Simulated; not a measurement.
A crystal relaxed with r2SCAN has space group P6_3mc (No. 186) and a = 3.864 Å, c = 9.818 Å.

```csv
atom,site,x,y,z
Xx,2b,0.3333,0.6667,0.0008
H,2a,0.0000,0.0000,0.1661
Cl,2b,0.3333,0.6667,0.3174
O,2a,0.0000,0.0000,0.0676
```

With r2SCAN the gap is 6.12 eV and direct, at Γ. With HSE06 the gap is 6.89 eV and direct, at Γ. PBE gives a direct gap of 5.45 eV at Γ. Meshes: r2SCAN 12×12×4, HSE06 6×6×2, PBE 12×12×4. r2SCAN's ε∞ is 2.8 along x and y, 2.7 along z.

Task: Which element is Xx?
A. Mg
B. Ca
C. Be
D. Ba

Result: B. Xx is Ca: an 8-atom cell of CaOHCl (P6_3mc) from a materials database. Ca has 3 O at 2.33 Å and 4 Cl at 2.87–3.11 Å; H has 1 O at 0.97 Å and 3 Cl at 2.68 Å; Cl has 3 H at 2.68 Å and 4 Ca at 2.87–3.11 Å; O has 1 H at 0.97 Å and 3 Ca at 2.33 Å.

No spin polarisation and no zero-point or thermal motion.

The meshes of the hybrids are coarse, so their gaps aren't converged to the digits shown.

Cost: 7 timed runs behind this (inputs of 8 atoms) needed 11 to 90 s of wall time each (median 56 s), on 4 threads of Intel Xeon Platinum 8375C (Ice Lake). The hosts were shared, so the times are rough. The program was a development build.
